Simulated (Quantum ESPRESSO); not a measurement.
**VO2: equation of state with PBE**

Crystal: VO2.

```
CELL_PARAMETERS angstrom
2.51207 -1.53360 0.00000
2.51207 1.53360 0.00000
-1.55291 0.00000 4.80323
ATOMIC_POSITIONS crystal
V 0.00000 0.00000 0.00000
O 0.26167 0.26167 0.79892
O 0.73833 0.73833 0.20108
```

The cell comes from a database or a generator and needn't be the stable form of this composition.

- Program: Quantum ESPRESSO 7.5
- Task: equation of state
- Functional: PBE
- Potentials or basis: SSSP 1.3 efficiency PBE
- Cutoff: 748 eV
- Density cutoff: 5987 eV
- k mesh: 10 × 10 × 6
- Occupations: fermi-dirac, width 0.05 eV
- Spin: collinear spin, ferromagnetic start
- Starting moments: [2.0, 0.0, 0.0] μB

The equilibrium volume is 11.82 Å³/atom. The bulk modulus at fixed shape and positions is 191 GPa and the pressure derivative of the bulk modulus is 4.4.

Energy against volume, from the lowest point:
```csv
volume (Å³/atom),energy (meV/atom)
11.596,2.57
11.843,0.00
12.090,3.49
12.336,12.40
12.583,26.15
12.830,44.22
13.077,66.16
```

All runs of the series together: 28 min on 2 threads of Arm Neoverse N1, with other jobs on the host.

Caveat: the cell was scaled at fixed shape and fractional positions, which overstates the stiffness of a crystal with free parameters, most of all of layers and chains.
